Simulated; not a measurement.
ZnO with Br replacing O — gradients around a point defect

Defect: Br replacing O, cell charge +1, 48 atoms; a supercell of ZnO (wurtzite type, P6_3mc) built from an entry of the Crystallography Open Database (COD), with the ions relaxed around the defect (PBE).

```
Zn Br O
1.0
     6.49862    0.00000    0.00000
    -4.87396    8.44195    0.00000
     0.00000    0.00000   10.41142
Zn Br O
24 1 23
Direct
  0.14502 0.24232 0.26758
  0.16229 0.22585 0.74033
  0.17792 0.56090 0.24846
  0.16874 0.55724 0.75408
  0.12398 0.83614 0.26919
  0.15946 0.88024 0.73929
  0.72375 0.24802 0.26651
  0.67809 0.22792 0.74084
  0.65714 0.54930 0.24865
  0.66598 0.55550 0.75389
  0.66962 0.89167 0.24755
  0.66620 0.88809 0.75620
  0.33319 0.11070 0.94215
  0.33331 0.10930 0.50218
  0.33200 0.44314 0.99623
  0.33811 0.44985 0.50388
  0.33265 0.77975 0.99830
  0.33960 0.77530 0.50319
  0.83564 0.11437 0.99845
  0.82736 0.10428 0.50376
  0.83382 0.44446 0.99816
  0.83944 0.45224 0.50328
  0.83498 0.77803 0.99924
  0.82225 0.77438 0.50312
  0.32916 0.10359 0.18026
  0.33383 0.11081 0.69431
  0.33074 0.44498 0.18712
  0.33582 0.44842 0.69138
  0.33754 0.77848 0.18882
  0.33820 0.77664 0.69087
  0.83462 0.11432 0.19006
  0.82893 0.10633 0.69062
  0.84405 0.45302 0.18931
  0.83851 0.45052 0.69106
  0.82171 0.77111 0.18978
  0.82527 0.77544 0.69092
  0.16597 0.22336 0.45046
  0.16200 0.22502 0.93132
  0.16787 0.55540 0.43818
  0.16792 0.55692 0.94279
  0.16257 0.88390 0.45070
  0.16036 0.88204 0.93064
  0.67111 0.22520 0.44957
  0.67626 0.22643 0.93208
  0.66573 0.55475 0.43818
  0.66619 0.55506 0.94289
  0.66645 0.88838 0.43699
  0.66865 0.89090 0.94532
```

Atoms are numbered from 1 in the order listed; like atoms form one site, named after its first atom.

The defect sits at fractional position (0.3292, 0.1036, 0.1803).

Method: Kohn–Sham DFT, PBE, plane waves and PAW, scalar-relativistic, 420 eV cutoff, Γ-centred 3×2×2 k-points, Fermi–Dirac smearing 0.01 eV, cell charge +1.

V_zz is the principal component of the electric field gradient with the largest magnitude, η = (V_xx − V_yy)/V_zz and C_Q = eQV_zz/h.

Moments used: Q(79Br) = 308.7 mb; Q(67Zn) = 122.0 mb; Q(17O) = -25.58 mb.

The last gradient column comes from a run on the pure host: its own cell of 4 atoms at the same lattice, PBE, 12×12×7 k-points, ions relaxed with PBE. Small differences can come from the two k-meshes. Its pressure is 5 GPa.

**Question.** What gradients do the nuclei at and around the defect feel?

**Answer.** The run is not spin-polarised.

```csv
site,atoms alike,distance (Å),to the next image (Å),V_zz (10²¹ V/m²),η,C_Q (MHz),V_zz (η) in the pure host
Br,1,0.00,6.50,2.48,0.83,18.5,O -0.27 (0.00)
Zn1,1,2.39,4.86,9.49,0.15,28.0,0.52 (0.00)
Zn7,1,2.40,4.88,9.65,0.16,28.5,0.52 (0.00)
Zn5,1,2.44,6.45,11.45,0.06,33.8,0.52 (0.00)
Zn13,1,2.48,6.95,11.14,0.01,32.9,0.52 (0.00)
O29,1,3.20,5.58,2.58,0.60,-1.59,-0.27 (0.00)
O42,1,3.20,7.23,-2.58,0.90,1.59,-0.27 (0.00)
O31,1,3.24,3.27,3.68,0.74,-2.28,-0.27 (0.00)
O44,1,3.24,5.59,2.61,0.96,-1.61,-0.27 (0.00)
O34,1,6.09,6.28,-0.41,0.79,0.256,-0.27 (0.00)
Zn4,1,6.60,6.70,-0.43,0.56,-1.25,0.52 (0.00)
```

The nearest sites are listed, then the nearest (where missing) and the farthest of each element: 11 of 48 sites, with |V_zz| up to 2.68 on the others.

Against the pure host, among the host's own atoms, the gradient tensor moves most on Zn5 at 2.44 Å, by 11.63 along its most changed direction (V_zz from 0.52 to 11.45, now along another axis); on Zn4, the farthest listed (6.60 Å), it moves by 0.89. On Zn1, Zn7, Zn5, O29, O31 and O44 the largest value lies along another axis than in the host, so the two V_zz can't be compared directly. On Zn4 the defect's part outweighs the host's, and V_zz turns sign along the same axis.

The impurity has 4 Zn at 2.39–2.48 Å.

The defect repeats with the cell of 48 atoms, so it feels its images. O31, O34 and Zn4 lie about as near to a second image as to the first, so V_zz and η there (zeros too) aren't those beside a lone defect. The shape of the repeated cell lowers the symmetry of the defect's site from 3m to 1, so η and the spread among like neighbours partly reflect the cell. A uniform background compensates the cell's charge. With a gap of 0.8 eV on this mesh, small gradients can still move by 0.1 × 10²¹ V/m² or more as the k-mesh gets denser. The cell keeps the host's lattice, and with the defect in it the PBE pressure is 9 GPa (in a charged cell this depends on the convention for the mean potential). Where η is near 1 the sign of V_zz means little.

The relaxation (6 steps) took 5.1 min of wall time (20 min of CPU time) and 3.8 GiB at its peak, on 4 threads of Arm Neoverse V1 (aarch64; 8 cores open to the job, memory cap 8.0 GiB, no GPU), a shared host with a load of 0.7 a core.
